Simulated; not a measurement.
Clean, relaxed (100) surface of InP, space group Fm-3m (No. 225) (top face towards +c; atoms held fixed, by place in the list: 1, 2):

```
CELL_PARAMETERS angstrom
3.86019 0.00000 0.00000
0.00000 3.86019 0.00000
0.00000 0.00000 22.45913
ATOMIC_POSITIONS crystal
In 0.50000 0.50000 0.37847
P 0.00000 0.00000 0.37847
In 0.00000 0.00000 0.50047
P 0.50000 0.50000 0.49804
In 0.50000 0.50000 0.61633
P 0.00000 0.00000 0.62316
```

The calculation used DFT PBEsol, scalar-relativistic, plane waves, PAW. Plane waves to 420 eV, a k mesh through Γ of 8×8×1 on the computed 6-atom cell and Gaussian smearing (0.10 eV); no spin polarisation. The cell repeats along c with a dipole correction in the vacuum.

CO is adsorbed on the top face, one adsorbate per 14.9 Å², and relaxed from 3 starting sites (fractions of a and b). The adsorption energy is E(slab + adsorbate) − E(slab) − E(free adsorbate, spin-polarised where open-shell). Heights count from the highest slab atom after relaxation. Δφ is the top face's. Δp counts per cell along +c. Bonded neighbours lie within 1.25 times the sum of covalent radii (1.35 for H) and, on that scale, within 12 % of the closest. With the adsorbate the cell is lengthened along c to keep the vacuum.

| start | ends at | E_ads (eV) | height (Å) | shortest contact | Δφ (eV) | Δp (e·Å) | whole? |
| --- | --- | --- | --- | --- | --- | --- | --- |
| top (P) at (0.00, 0.00) | (0.00, 0.00), 1 bonded neighbour (P) | -0.53 | 1.69 | C–P 1.69 Å | -0.38 | -0.011 | yes |
| hollow (P-P) at (0.00, 0.50) | not bound | 0.26 | 1.37 |  |  |  |  |
| bridge (In-P) at (0.75, 0.25) | (0.94, 0.06), 1 bonded neighbour (P) | -0.53 | 1.67 | C–P 1.69 Å | -0.35 | -0.014 | yes |

Among the sites tried, the lowest end comes from the bridge (In-P) at (0.75, 0.25) start; the top (P) at (0.00, 0.00) start ended within 0.02 eV of it, though not always at the same place; other sites may lie lower.

Each end is the local minimum or symmetric point that its start leads to. The slab is only 5.5 Å thick, so the energies aren't converged with thickness.

For at least one of the starts the bottom face's work function also shifts by over 0.1 eV: the slab is too thin to screen the adsorbate, so the work functions aren't converged with thickness.

The reference crystal is the rock-salt form of InP, which isn't its usual structure.

Wall times, where recorded: PBEsol cell relaxation (2 atoms), 14 s on 2 threads; PBEsol relaxation (5 runs, 2 to 8 atoms), 31 s to 3 min each on 1 to 2 threads. They ran on various Arm Neoverse and Intel Xeon processors (where recorded). Launch command of the longest: `dft run input.yaml --threads 2 --pin off --max-ram 5120MiB --backend cpu --events-out ev --progress --plain --runs-dir out`. This isn't a like-for-like benchmark. Some hosts were shared with other jobs. The program was a development build.
